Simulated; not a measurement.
## AlIn2N3: competing structures

The calculation used an electronic-structure code, DFT PBE, scalar-relativistic, plane waves, PAW. Settings: cutoff 420 eV, Γ-centred meshes spaced at most about 0.3 Å⁻¹, and about 0.25 Å⁻¹ or finer for metals (2π included), Gaussian smearing. Spin is collinear in cells that carry moments; the others ran without spin or lost their moments.

Energies over the elements count from the elements' standard structures at the same level (N₂ as a molecule), with no fitted energy shifts.

These are static total energies at zero pressure. The comparison covers the computed candidates alone. Kohn–Sham gaps at this level usually fall short of measured ones. The zero gap of P4/mmm at 14.5 Å³/atom, P-6m2, P4/mmm at 14.3 Å³/atom, Cmmm, P4/mmm at 22.9 Å³/atom may come from the functional, which often closes small gaps. The magnetic state reached may not be the lowest.

Invented guesses and database cells were relaxed alike, and ends that match in structure, energy and magnetic state were merged. ΔE counts from the first row. Coordination counts N atoms around Al and In (those within 1.25 times the shortest such distance or 1.15 times the sum of covalent radii, 1.27 where that leaves under three; a plus sign parts nearer from farther groups; the shortest distance is added where it exceeds 1.18 times the sum of covalent radii; a slash parts the counts of unlike sites). The ends were matched against large subsets of the Crystallography Open Database and the Materials Project, so a missing match doesn't prove that a structure is unreported.

```csv
#,reached from,type and space group,atoms,Å³/atom,coordination,ΔE (meV/atom),gap on mesh (eV),moments,in databases
1,a Materials Project cell,Cmc2_1 (No. 36),12,14.0,"Al 4, In 4",0,0.88,none,Materials Project
2,"a relaxed cell, shaken at random and relaxed again",Imm2 (No. 44),6,14.0,"Al 4, In 4",35,0.48,none,no match
3,Al and In ordered on zinc blende sites,I-4m2 (No. 119),6,14.0,"Al 4, In 4",57,0.42,none,no match
4,Al and In ordered on zinc blende sites,P3m1 (No. 156),6,14.2,"Al 4, In 4",103,0.27,none,no match
5,Al and In ordered on rock salt sites,I4/mmm (No. 139),6,11.7,"Al 6, In 5+1",373,0.69,none,no match
6,random cell,P4/mmm (No. 123),6,14.5,"Al 2+4, In 2+2",846,0.00,none,no match
7,Er2AlCo3 type (R-3m),R-3m (No. 166),6,13.2,"Al 6, In 3",926,0.00,"parallel, 0.5 μB",no match
8,CeAl3Pd2 type (P6/mmm),P6/mmm (No. 191),6,15.3,"Al 12 from 3.3 Å, In 6",1557,0.00,"parallel, 0.6 μB",no match
9,random cell,P-6m2 (No. 187),6,19.5,"Al 3, In 6 from 2.6 Å/6 from 2.8 Å",1570,0.00,none,no match
10,MgSc3Ru2 type (P4/mmm),P4/mmm (No. 123),6,14.3,"Al 8 from 3.1 Å, In 4+4",1666,0.00,"parallel, 0.2 μB",no match
11,random cell,P4/mmm (No. 123),6,14.2,"Al 2+8 from 2.8 Å, In 4",1861,0.00,none,no match
12,random cell,Cmmm (No. 65),6,23.1,"Al 12 from 3.8 Å, In 3",2053,0.00,"parallel, 0.6 μB",no match
13,random cell,P4/mmm (No. 123),6,22.9,"Al 8 from 3.5 Å, In 2",2390,0.00,"parallel, 2.4 μB",no match
```

The lowest: Space group Cmc2_1 (No. 36), orthorhombic, a = 10.291 Å, b = 5.923 Å, c = 5.500 Å. Al has 4 N at 1.91–1.92 Å; In has 4 N at 2.18–2.19 Å; N on a site of symmetry 1 is surrounded by 1 Al at 1.91 Å and 3 In at 2.18–2.19 Å; N on a site of symmetry m has 2 Al at 1.91–1.92 Å and 2 In at 2.19 Å. Its energy over the elements is −0.361 eV/atom. A negative formation energy is needed for stability but isn't enough: competing phases decide. Materials Project cells can be hypothetical, and an observed structure of this formula, if there is one, may be missing.

```cif
data_structure
_symmetry_space_group_name_H-M 'Cmc2_1'
_symmetry_Int_Tables_number 36
_cell_length_a 10.2907
_cell_length_b 5.9228
_cell_length_c 5.5002
_cell_angle_alpha 90.000
_cell_angle_beta 90.000
_cell_angle_gamma 90.000
_cell_volume 335.23
loop_
_atom_site_label
_atom_site_type_symbol
_atom_site_symmetry_multiplicity
_atom_site_Wyckoff_symbol
_atom_site_fract_x
_atom_site_fract_y
_atom_site_fract_z
_atom_site_occupancy
Al1 Al 4 a 0.00000 0.65886 0.48922 1
In1 In 8 b 0.66190 0.67352 0.48725 1
N1 N 8 b 0.65107 0.68186 0.88539 1
N2 N 4 a 0.00000 0.63171 0.83750 1
```

The second: Space group Imm2 (No. 44), orthorhombic, a = 3.391 Å, b = 10.257 Å, c = 4.838 Å. Al has 4 N at 1.90–1.97 Å; In has 4 N at 2.16–2.20 Å; around N on a site of symmetry mm2 lie 2 Al at 1.97 Å and 2 In at 2.20 Å; N on a site of symmetry m is surrounded by 1 Al at 1.90 Å and 3 In at 2.16–2.18 Å. Counting N atoms around Al and In, the first and the second both have Al 4, In 4. Shaken at random and relaxed again, row 5 falls into row 2, 0.34 eV/atom lower, so it is a saddle point or a shallow minimum. Cells without such a test can be saddle points. Some types were kept out of the candidates beforehand, so the set may lack a known form.
